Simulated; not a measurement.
# SrTiO3: do energies and stresses tell the same story?

These are results of an electronic-structure code, DFT PBEsol, scalar-relativistic, plane waves, PAW, not measurements.

Settings: cutoff 420 eV, Γ-centred mesh 8×8×8 on the computed 5-atom cell, Gaussian smearing of 0.02 eV; no spin polarisation.

Relaxed cell: Pm-3m, a = 3.891 Å, b = 3.891 Å, c = 3.891 Å, α = 90.00°, β = 90.00°, γ = 90.00°, 5 atoms in the primitive cell. Whether it is the stable form of this composition wasn't checked.

Energies at zero smearing and pressures from the stress tensor, at volumes with shape and atoms relaxed:
```
V (Å³/atom) E − E(first) (meV/atom) P (GPa)
     11.076                     0.00    13.17
     11.429                   -21.08     6.05
     11.783                   -27.55     0.00
     12.136                   -21.71    -5.15
     12.490                    -5.32    -9.54
```

Q: Check P = −dE/dV between neighbouring volumes, and get the bulk modulus from the pressures alone.

A: With 1 eV/Å³ = 160.2 GPa:
| middle V (Å³/atom) | −ΔE/ΔV (GPa) | mean P (GPa) |
| --- | --- | --- |
| 11.253 | 9.554 | 9.612 |
| 11.606 | 2.931 | 3.025 |
| 11.960 | -2.644 | -2.578 |
| 12.313 | -7.430 | -7.345 |

The two differ by 0.09 GPa at most. The mean of two end pressures misses the average over a step by about ΔV² P″/12, up to 0.10 GPa here; with that taken off 0.04 GPa remains, from the finite cutoff, the mesh or the relaxation's tolerance. Around V = 11.783 Å³/atom, the two neighbours give B = −V ΔP/ΔV = 11.783 × 11.21 / 0.707 = 186.8 GPa, against B0 = 186.4 GPa from the Birch–Murnaghan fit of the energies.

A ferromagnetic start lost its moments in a first run, so spin was left out; other magnetic orders weren't tried.

Symmetry holds off the tilts and polar distortions that many cubic perovskites undergo.

Wall time of the runs with 5 atoms in the input, where recorded: PBEsol single point (5 runs), 1.7 to 25 s each on 2 threads of Arm Neoverse V1; PBEsol cell relaxation, 13 s on 2 threads of Intel Xeon Platinum 8259CL (Skylake/Cascade Lake). Launch command: `dft run input.yaml --threads 2 --pin off --max-ram 5120MiB --backend cpu --events-out ev --progress --plain --runs-dir out`. This isn't a like-for-like benchmark. The hosts were shared with other jobs. The program was a development build.
